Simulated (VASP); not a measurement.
# CeCuSn (P6_3mc) in VASP: notebook, part 2 of 2

VASP 6.6.1. The steps go on from the part before.

### 3 Relaxation of cell and atoms, PBE, collinear spin, ferromagnetic start

File INCAR:

```
SYSTEM = CeCuSn
PREC     = Accurate       ! precision mode
ENCUT    = 600            ! plane-wave cutoff, eV
EDIFF    = 1E-7           ! SCF threshold, eV
ISMEAR   = -1             ! smearing method
SIGMA    = 0.05           ! smearing width, eV
LREAL    = .False.        ! projectors in reciprocal space
LASPH    = .True.         ! aspherical terms in the spheres
NELM     = 150            ! most SCF steps
ALGO     = Normal         ! electronic algorithm
ISIF     = 3              ! what is computed and relaxed
LWAVE    = .False.        ! write WAVECAR
LCHARG   = .False.        ! write CHGCAR
ISPIN    = 2              ! spin polarisation
MAGMOM   = 1 1 0 0 0.6 0.6 ! initial moments
LORBIT   = 11             ! projections on sites
LMAXMIX  = 6              ! l up to which the mixer works
GGA      = PE             ! functional
IBRION   = 2              ! ionic algorithm
NSW      = 60             ! ionic steps
EDIFFG   = -0.02          ! ionic threshold
```

File KPOINTS:

```
Automatic mesh
0
Gamma
  7 7 4
  0 0 0
```

File POSCAR:

```
CeCuSn
1.0
    4.5826714591      0.0000000000      0.0000000000
   -2.2913357295      3.9687099008      0.0000000000
    0.0000000000      0.0000000000      7.6872194800
Ce Sn Cu
2 2 2
Direct
    0.0000000000      0.0000000000      0.4876965700
    0.0000000000      0.0000000000      0.9876965700
    0.3333333333      0.6666666667      0.7252977200
    0.6666666667      0.3333333333      0.2252977200
    0.6666666667      0.3333333333      0.7946503500
    0.3333333333      0.6666666667      0.2946503500
```

Potentials or basis: VASP PAW PBE potentials, release 54 (Ce, Sn_d, Cu).

The run is started by

```
> cat potpaw_PBE.54/Ce/POTCAR potpaw_PBE.54/Sn_d/POTCAR potpaw_PBE.54/Cu/POTCAR > POTCAR
> mpirun -np 1 vasp_std > vasp.out
```

OUTCAR:

```text
SYSTEM = CeCuSn
   PREC = Accurate
   ENCUT = 600
   EDIFF = 1E-7
   ISMEAR = -1
   LREAL = .False.
   LASPH = .True.
   NELM = 150
   ISIF = 3
   ISPIN = 2
   LORBIT = 11
   GGA = PE
   IBRION = 2
   NSW = 60
   EDIFFG = -0.02

 ion  position               nearest neighbor table
   1  0.000  0.000  0.488-   3 3.22   3 3.22   3 3.22   4 3.33   4 3.33   4 3.33
   2  0.000  0.000  0.988-   4 3.22   4 3.22   4 3.22   3 3.33   3 3.33   3 3.33
   3  0.333  0.667  0.725-   5 2.70   5 2.70   5 2.70   1 3.22   1 3.22   1 3.22   2 3.33   2 3.33
                             2 3.33
   4  0.667  0.333  0.225-   6 2.70   6 2.70   6 2.70   2 3.22   2 3.22   2 3.22   1 3.33   1 3.33
                             1 3.33
   5  0.667  0.333  0.795-   3 2.70   3 2.70   3 2.70
   6  0.333  0.667  0.295-   4 2.70   4 2.70   4 2.70

  LATTYP: Found a hexagonal cell.
 ALAT       =     4.5826714591
 C/A-ratio  =     1.6774537622

  Lattice vectors:

 A1 = (   4.5826714591,   0.0000000000,   0.0000000000)
 A2 = (  -2.2913357295,   3.9687099008,   0.0000000000)
 A3 = (   0.0000000000,   0.0000000000,   7.6872194800)

Analysis of symmetry for initial positions (statically):
=====================================================================
 Subroutine PRICEL returns:
 Original cell was already a primitive cell.

 Routine SETGRP: Setting up the symmetry group for a
 hexagonal supercell.

 Subroutine GETGRP returns: Found 12 space group operations
 (whereof  6 operations were pure point group operations)
 out of a pool of 24 trial point group operations.

[... 434 lines left out ...]
  ---------------------------------------------------
  free energy    TOTEN  =       -29.92002534 eV

  energy without entropy =      -29.81788935  energy(sigma->0) =      -29.86895735

 E-fermi :   7.7568     XC(G=0): -10.7905

 val. band max:        7.7425433908   @ k =   0.4286   0.1429   0.5000
 cond. band min:       7.7983194959   @ k =   0.1429   0.0000   0.0000
 fundamental gap:      0.0557761051
 Fermi energy:         7.7568099486

 spin component 1

 k-point     1 :       0.0000    0.0000    0.0000
  band No.  band energies     occupation
      1     -27.0897      1.00000
      2     -27.0423      1.00000
      3     -13.1069      1.00000
      4     -13.1069      1.00000
      5     -13.1064      1.00000
      6     -13.1064      1.00000
[... 1165 lines left out ...]
     45       8.0947      0.00116
     46       8.0947      0.00116
 Fermi energy:         7.7568099486

 spin component 2

 k-point     1 :       0.0000    0.0000    0.0000
  band No.  band energies     occupation
      1     -26.6898      1.00000
      2     -26.6426      1.00000
      3     -13.1086      1.00000
      4     -13.1086      1.00000
      5     -13.1081      1.00000
      6     -13.1081      1.00000
[... 1198 lines left out ...]
  FREE ENERGIE OF THE ION-ELECTRON SYSTEM (eV)
  ---------------------------------------------------
  free  energy   TOTEN  =       -29.9200253445 eV

  energy  without entropy=      -29.8178893521  energy(sigma->0) =      -29.86895735

 reached required accuracy - stopping structural energy minimisation

 total charge

# of ion       s       p       d       f       tot
--------------------------------------------------
    1        2.044   5.700   0.830   1.034   9.608
    2        2.044   5.700   0.830   1.034   9.608
    3        1.139   1.321   9.965   0.000  12.425
    4        1.139   1.321   9.965   0.000  12.425
    5        0.450   0.321   9.150   0.000   9.921
    6        0.450   0.321   9.150   0.000   9.921
--------------------------------------------------
tot          7.267  14.683  39.889   2.068  63.906

 magnetization (x)

# of ion       s       p       d       f       tot
--------------------------------------------------
    1        0.000  -0.003   0.077   0.752   0.826
    2        0.000  -0.003   0.077   0.752   0.826
    3       -0.004  -0.015   0.006   0.000  -0.012
    4       -0.004  -0.015   0.006   0.000  -0.012
    5        0.001  -0.002   0.008   0.000   0.007
    6        0.001  -0.002   0.008   0.000   0.007
--------------------------------------------------
tot         -0.006  -0.040   0.183   1.505   1.642
```

It took 34 min on 1 thread of AMD EPYC 9R45 (Zen 5), shared host; peak memory 0.59 GiB.

Results:

| Item | Value |
| --- | --- |
| Free energy | -29.9200 eV |
| Relaxed volume | 23.38 Å³/atom |
| Relaxed cell | a = 4.624 Å, b = 4.624 Å, c = 7.575 Å, α = 90.00°, β = 90.00°, γ = 120.00° |
| Space group after relaxing (to 0.05 Å) | P6_3mc (No. 186) |
| Energy gained by relaxing | 1.5 meV/atom |
| Ionic steps | 7 |
| Pressure after relaxing | 0.0 GPa |
| Largest force after relaxing | 0.011 eV/Å |
| Band gap on the k mesh | none (metal or under the smearing width) |
| Net moment | 1.93 μB per cell |
| Site moments | Ce +0.83; Sn -0.01; Cu +0.01 μB |
| Valence electrons inside the program's atomic spheres | Ce 9.61; Sn 12.43; Cu 9.92 |

Forces in eV/Å, atoms in the order of the input:
```
Ce   0.000  0.000  0.009
Ce   0.000  0.000  0.009
Sn   0.000  0.000 -0.011
Sn   0.000  0.000 -0.011
Cu   0.000  0.000  0.002
Cu   0.000  0.000  0.002
```

The path:
```csv
step,energy change (eV),largest force (eV/Å),pressure (GPa),volume (Å³)
1,0.0000,0.0384,0.66,139.81
2,-0.0051,0.0220,-0.42,141.74
3,-0.0054,0.0252,-0.23,141.39
4,-0.0072,0.0164,-0.17,141.07
5,-0.0091,0.0208,0.00,140.34
6,-0.0091,0.0204,-0.02,140.36
7,-0.0092,0.0114,0.03,140.28
```

Final structure:
```
Ce Sn Cu
1.0
     4.62427    0.00000    0.00000
    -2.31214    4.00474    0.00000
     0.00000    0.00000    7.57515
Ce Sn Cu
2 2 2
Direct
  0.00000 0.00000 0.48821
  0.00000 0.00000 0.98821
  0.33333 0.66667 0.72558
  0.66667 0.33333 0.22558
  0.66667 0.33333 0.79386
  0.33333 0.66667 0.29386
```

Caveat: the magnetic or orbital state may not be the lowest; spin-orbit coupling is left out, which moves the levels of the heavy elements; without U or exact exchange the f levels are misplaced, which can close gaps and shift moments and volumes.
